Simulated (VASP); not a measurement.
A run of VASP 6.6.1 is set up as follows.

File INCAR:

```
  PREC = Accurate
  ENCUT = 520
  EDIFF = 1E-6
  ISMEAR = 0
  SIGMA = 0.025
  LREAL = False
  LASPH = True
  NELM = 60
  ALGO = Normal
  ISIF = 2
  LWAVE = False
  LCHARG = True
  GGA = PE
  LELF = True
  LVHAR = True
```

KPOINTS

```
regular mesh
0
Gamma
  8 8 4
```

POSCAR

```
GaAs
1.0
    3.9935904432      0.0000000000      0.0000000000
   -1.9967952216      3.4585507761      0.0000000000
    0.0000000000      0.0000000000      6.5861091900
As Ga
2 2
Direct
    0.6666666667      0.3333333333      0.8740159000
    0.3333333333      0.6666666667      0.3740159000
    0.6666666667      0.3333333333      0.4999841000
    0.3333333333      0.6666666667      0.9999841000
```

Potentials or basis: VASP PAW PBE potentials, release 64 (As, Ga_d).

Launch:

```sh
$ cat potpaw_PBE.64/As/POTCAR potpaw_PBE.64/Ga_d/POTCAR > POTCAR
$ mpirun -np 1 vasp_std > vasp.out
```

Question: Predict the largest force.

Answer: 0.015 eV/Å.

Question: What does it give for the pressure?

Answer: 2.9 GPa.

Question: Estimate the band gap on the k mesh.

Answer: 0.47 eV, direct.

Forces on the atoms (eV/Å):
```
As   0.000  0.000 -0.015
As   0.000  0.000 -0.015
Ga   0.000  0.000  0.015
Ga   0.000  0.000  0.015
```

A k mesh can miss the band edges.

Cost: the PBE single point behind this (4 atoms in its input) took 38 s (wall time) on one MPI rank of Intel Xeon Platinum 8488C (Sapphire Rapids). The host was shared with other jobs, which can slow a run.
